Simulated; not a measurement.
# TePtSe under changes of volume

One of the cells (23.550 Å³/atom); the others are scaled copies at fixed shape and fractional positions:

```xyz
3
Lattice="3.9077 0.0000 0.0000 -1.9538 3.3841 0.0000 0.0000 0.0000 5.3424" Properties=species:S:1:pos:R:3 pbc="T T T"
Pt    0.0000    2.2561    5.3023
Te    0.0000    0.0000    1.3496
Se    1.9538    1.1280    4.0330
```

The cell comes from a database or a generator and needn't be the stable form of this composition.

```yaml
Program: an electronic-structure code
Functional: LDA
Potentials_or_basis: built-in PAW
Cutoff: "420 eV (not typed: the program's choice for these potentials)"
k_mesh: 8 × 8 × 5
Occupations: fermi-dirac, width 0.05 eV
Spin: no spin polarisation
```

```tsv
volume (Å³/atom)	energy over the lowest point (meV/atom)	pressure (GPa)	largest force (eV/Å)
22.137	3.64	2.6	0.660
22.608	0.00	-0.1	0.361
23.079	3.78	-2.5	0.131
23.550	14.13	-4.5	0.232
24.021	30.28	-6.4	0.405
24.492	51.54	-8.0	0.597
24.962	?	?	?
```

Problem. What does the run at 24.962 Å³/atom give?

Solution. Energy over the lowest point 77.31 meV/atom; pressure -9.5 GPa; largest force 0.786 eV/Å.

Worked out: A Birch-Murnaghan fit of order 3 (a polynomial in V^(-2/3)) to the other rows has its minimum at 22.59 Å³/atom with B0 = V·E''(V) = 122 GPa and B' = 4.9 at fixed shape and positions, which overstates the stiffness. It gives 77.26 meV/atom at 24.962 Å³/atom, against the run's 77.31, and -dE/dV = -9.5 GPa, against -9.5.

Energies are extrapolated to zero smearing.

Caveats: the PAW data sets come from PBE, with cores solved anew for the run's functional, which leaves a small shift of forces and pressure.

Timing: 7 timed runs behind this (LDA single point; inputs of 3 atoms) took 2.9 to 4 s of wall time each (median 3.1 s), on 2 threads of Intel Xeon Platinum 8375C (Ice Lake). Launch command: `dft run input.yaml --threads 2 --pin off --max-ram 5632MiB --backend cpu --events-out ev --progress --plain --runs-dir out`. The hosts were shared with other jobs. The program was a development build.
